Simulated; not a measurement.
TiRu:

```
CELL_PARAMETERS angstrom
3.06700 0.00000 0.00000
0.00000 3.06700 0.00000
0.00000 0.00000 3.06700
ATOMIC_POSITIONS crystal
Ru 0.00000 0.00000 0.00000
Ti 0.50000 0.50000 0.50000
```

| Quantity | Value |
| --- | --- |
| Program | unnamed code |
| Task | relaxation of cell and atoms |
| Functional | PBEsol |
| Potentials or basis | all-electron LAPW, relativistic spinors |
| Basis error allowed | 0.001 eV/atom |
| k mesh | 7 × 7 × 7 |
| Occupations | fermi-dirac, width 0.05 eV |
| Spin | spin-orbit coupling, no magnetisation |

At the start: volume 14.42 Å³/atom.

Question: Where does the relaxation end?

Answer: Over 5 steps the energy falls by 3.5 meV/atom and the volume is 14.16 Å³/atom (-1.8 %); space group Pm-3m (No. 221, to 0.05 Å).

Step by step:
```csv
step,energy change (eV),largest force (eV/Å),volume (Å³)
1,0.0000,0.0000,28.85
2,-0.0017,0.0000,27.88
3,-0.0069,0.0000,28.33
4,-0.0069,0.0000,28.32
5,-0.0069,0.0000,28.32
```

Final structure:
```
Ru Ti
1.0
     3.04822    0.00000    0.00000
     0.00000    3.04822    0.00000
     0.00000    0.00000    3.04822
Ru Ti
1 1
Direct
  0.00000 0.00000 0.00000
  0.50000 0.50000 0.50000
```

Caveat: the k mesh is thin for a metal, which can move the energy by tens of meV per atom.

Cost: the PBEsol cell relaxation with spin-orbit coupling behind this (2 atoms in its input) took 3.8 min (wall time) on one thread of Arm Neoverse V1, with a peak memory of 0.5 GiB. Launch command: `dft run input.yaml --threads 1 --pin off --max-ram 3072MiB --backend cpu --events-out ev --progress --plain --runs-dir out`. The host was shared with other jobs. The program was a development build.
